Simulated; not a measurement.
PbHfO3 (Pm-3m) from a database structure: a single-point calculation in a PAW code (PBE0). The geometry is the r2SCAN minimum.

Input file:
```yaml
crystal:
  lattice:
    - [4.1319948832, 0.0, 0.0]
    - [0.0, 4.1319948832, 0.0]
    - [0.0, 0.0, 4.1319948832]
  atoms:
    - { symbol: Hf, position: [0.5, 0.5, 0.5] }
    - { symbol: Pb, position: [0.0, 0.0, 0.0] }
    - { symbol: O, position: [0.0, 0.5, 0.5] }
    - { symbol: O, position: [0.5, 0.0, 0.5] }
    - { symbol: O, position: [0.5, 0.5, 0.0] }
kpoints:
  mp_grid: { grid: [4, 4, 4] }
  band_path:
    path:
      - [0.0, 0.0, 0.0]
      - [0.0, 0.5, 0.0]
      - [0.5, 0.5, 0.0]
      - [0.5, 0.5, 0.5]
      - [0.0, 0.0, 0.5]
    npoints: 1
hamiltonian:
  xc: pbe0
scf:
  occupations: { method: fixed }
  n_extra_bands: 5
output:
  forces: true
  stress: true
  eigenvalues: true
  write_density: true
  write_potential: true
  elf: true
  volumetric_format: npy
```

Run as `dft run input.yaml --threads 4 --pin off --max-ram 6451MiB --backend cpu --events-out ev --progress --plain --runs-dir out`.

Q: It ran on 4 threads of Arm Neoverse V1, on a shared host, load about 0.6 per core. About how long did it take, and what peak of host memory did it reach?

A: About 37 s, with a peak of 1.3 GiB.

What the program printed (shortened):
```
Functional definition: PBE0
  parameter a = 0.25
  parameter kappa = 0.804
  parameter beta = 0.06672455060314922
  exchange = (1 - a)*pbe_x(kappa = kappa, mu = beta*pi^2/3) + a*exact_x
  correlation = pbe_c(beta = beta)
Crystal: 5 atoms, lattice volume = 70.547 Å³
Basis set: ecut = 420 eV, 1357 PW (Γ)
Bands: 34, of which v1, the nominal top of the filled ones, is band 29 counted from 1 (28 counted from 0)
Symmetry: 48 space group operations
Space group: Pm-3m (ITA 221)
k-points: 10 of 64
[warm-up without exact exchange]
SCF 1 stopped early in 3 iterations: F = -29334.991537 eV  dr2 = 2.11e-4
[exact exchange on]
preconditioner: auto → none  [insulator: Δε(μ)=4.233 eV  ℏωp=33.1 eV]
SCF 2 stopped early in 7 iterations: F = -29333.215527 eV  dr2 = 8.66e-6
hybrid outer 1: dexx = +3.985e-2 eV, tail = 1.06e-3 eV
SCF 3 converged in 5 iterations: F = -29333.214946 eV  dr2 = 5.41e-10
hybrid outer 2: dexx = +2.930e-6 eV, tail = 2.76e-7 eV, Δε = 1.18e-2 eV
SCF 4 converged in 2 iterations: F = -29333.214947 eV  dr2 = 6.25e-10
hybrid outer 3: dexx = +3.048e-9 eV, tail = 1.87e-9 eV, Δε = 1.23e-4 eV, ΔF = 6.52e-29 eV/Å
NSCF: frozen V_eff on 5 k-points
hybrid SCF converged: 3 outer / 14 inner (+3 warm-up)
Free energy (F): -29333.214947 eV
Fermi energy:    10.357788 eV
--- Forces (eV/Å), atoms counted from 1 ---
  atom   1  Hf      0.00000      0.00000      0.00000
  atom   2  Pb      0.00000      0.00000      0.00000
  atom   3  O       0.00000      0.00000      0.00000
  atom   4  O       0.00000      0.00000      0.00000
  atom   5  O       0.00000      0.00000      0.00000
--- Stress (GPa, compression-positive) ---
        0.069100       0.000000       0.000000
        0.000000       0.069100       0.000000
        0.000000       0.000000       0.069100
  P = ⅓ Tr σ = 0.0691 GPa (0.691 kbar)
--- Band table (eV; the first three rows and the last of 10) ---
  k-point 0: bands = […, 9.0547, 9.0547, 9.0547, 9.6166, 9.6166, 9.6166, 16.7162, 16.7162, 16.7162, 19.0781, …]
  k-point 1: bands = […, 8.6309, 8.6309, 8.9176, 9.2138, 9.5594, 9.5594, 16.5407, 16.7521, 17.5873, 17.5873, …]
  k-point 2: bands = […, 8.2035, 8.2035, 8.7878, 9.5972, 9.5972, 10.3578, 14.5341, 16.7890, 17.6578, 17.6578, …]
  k-point 9: bands = […, 5.2181, 5.8265, 5.8265, 10.0929, 10.0929, 10.0929, 18.2711, 18.2711, 18.2711, 20.9654, …]
```

The rows of the band table are 0: (0, 0, 0) = Γ, 1: (0, 0, 1/4), 2: (0, 0, -1/2) = X, 9: (-1/2, -1/2, -1/2) = R.

The file bands.tsv (bands near the Fermi energy, numbered from 0, rounded):
```tsv
# k_distance	band_24	band_25	band_26	band_27	band_28	band_29	band_30	band_31	band_32
# fermi_ev = 10.357788
# [0, 0, 0] at k_distance = 0.000000
# [0, 0.5, 0] at k_distance = 0.760309
# [0.5, 0.5, 0] at k_distance = 1.520618
# [0.5, 0.5, 0.5] at k_distance = 2.280927
# [0, 0, 0.5] at k_distance = 3.356166
# levels_relative_to = fermi_ev
0.000	-1.303	-1.303	-0.741	-0.741	-0.741	6.358	6.358	6.358	8.720
0.760	-2.154	-1.570	-0.761	-0.761	0.000	4.176	6.431	7.300	7.300
1.521	-2.438	-2.438	-1.566	-1.398	-0.237	6.316	6.434	6.434	8.926
2.281	-4.531	-4.531	-0.265	-0.265	-0.265	7.913	7.913	7.913	10.608
3.356	-2.154	-1.570	-0.761	-0.761	0.000	4.176	6.431	7.300	7.300
```
In order the rows are Γ, X, M, R, X.

Planar averages along the third cell vector, from rho_z.tsv and v_z.tsv (valence density with its augmentation; electrostatic potential energy of an electron, of which only differences have a meaning):
```csv
z (Å),ρ (e/Å³),v_es (eV)
0.00,1.059,3.44
0.14,1.002,3.73
0.41,0.652,5.87
0.55,0.466,7.61
0.69,0.325,9.51
0.83,0.235,11.02
1.10,0.199,12.15
1.24,0.269,11.52
1.38,0.439,10.16
1.52,0.753,7.73
1.79,1.773,3.05
1.93,2.221,1.64
2.07,2.395,1.15
2.20,2.221,1.64
2.48,1.226,5.14
2.62,0.753,7.73
2.75,0.439,10.16
2.89,0.269,11.52
3.17,0.193,12.00
3.31,0.235,11.02
3.44,0.325,9.51
3.58,0.466,7.61
3.86,0.850,4.56
3.99,1.002,3.73
```

With PBE0 the gap is 4.18 eV and direct, at X. The gap is the least over the mesh and the extra points. The mean stress, +0.1 GPa, is small, and the program warns that its thresholds are loose for a hybrid's stress.

The values are computed, spin-unpolarised, and not measurements.

Spin-orbit coupling is left out; in compounds of Pb, Bi, Tl or Hg it can lower a gap by up to about 1 eV, split its edges or invert the bands.

The meshes of the hybrids are coarse, so their gaps aren't converged to the digits shown.
